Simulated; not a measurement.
## Settings and field gradients in Li2S with nitrogen replacing S

Cell: a supercell of Li2S (antifluorite type, Fm-3m) built from a COD entry (the entry's cell lengths or inner coordinates differ somewhat from later room-temperature determinations), with all atoms left at the host's positions.

Space group Fm-3m (No. 225); a = 11.3780 Å.

| site | Wyckoff | site symmetry | x | y | z |
| --- | --- | --- | --- | --- | --- |
| Li1 | 32f | .3m | 0.1250 | 0.1250 | 0.1250 |
| Li4 | 32f | .3m | 0.6250 | 0.3750 | 0.3750 |
| N | 4a | m-3m | 0.0000 | 0.0000 | 0.0000 |
| S18 | 24d | m.mm | 0.2500 | 0.2500 | 0.0000 |
| S24 | 4b | m-3m | 0.5000 | 0.5000 | 0.5000 |

One atom of each set is listed; the run and its k-mesh use a cell of 24 atoms with edges of 8.05, 8.05, 8.05 Å.

Reference run. Computed with an electronic-structure code: DFT, PBE, plane waves and PAW, scalar-relativistic, 420 eV cutoff, Γ-centred 3×3×3 k-points, Fermi–Dirac smearing 0.01 eV, cell charge -1.

It gives V_zz (10²¹ V/m²) S18 -1.81 (η 0.01), Li1 -0.12 (η 0.00), among others. Each of these runs changes the input as listed (caps on SCF iterations aside):

A. scf.occupations.width: 0.01 → not typed; scf.occupations.method: fermi_dirac → tetrahedron
B. total_charge: -1 → 0; scf.initial_density.chi_scale: not typed → 0.3

Question: How does each run end, and how far do the gradients move?

Answer: 

| run | S18 V_zz (η) | Li1 V_zz (η) | largest change of a gradient tensor, all atoms | note |
| --- | --- | --- | --- | --- |
| A | -1.81 (0.01) | -0.12 (0.00) | 0.00 | converged |
| B | 0.55 (0.61) | -0.016 (0.00) | 2.36 | converged; neutral cell; no gap left; odd number of electrons without spin polarisation |

Run B moves them most, on S18 (V_zz from -1.81 to 0.55).

In run B the shift comes from total_charge: the other keys steer the path to self-consistency or leave the density as it is.

On the reference run: The defect repeats with the cell of 24 atoms, so it feels its images: sites between two images don't show the values beside a lone defect, and zeros or small values of η there can come from the images' arrangement. A uniform background compensates the cell's charge. With these PAW files V_zz is typically within 2 to 3 % of all-electron values, but misses above 10 % occur on Li. With a gap of 0.8 eV on this mesh, small gradients can still move by 0.1 × 10²¹ V/m² or more as the k-mesh gets denser. The neighbours have not yet relaxed around the defect (largest force 1.1 eV/Å), so a real crystal will differ.

Timing: 3 timed runs behind this (inputs of 24 atoms) took 11 to 15 s of wall time each, on one thread of Arm Neoverse V2. Launch command: `dft run input.yaml --threads 1 --pin off --max-ram 2560MiB --backend cpu --events-out ev --progress --plain --runs-dir out`. The machines were shared with other jobs. The program was a development build.
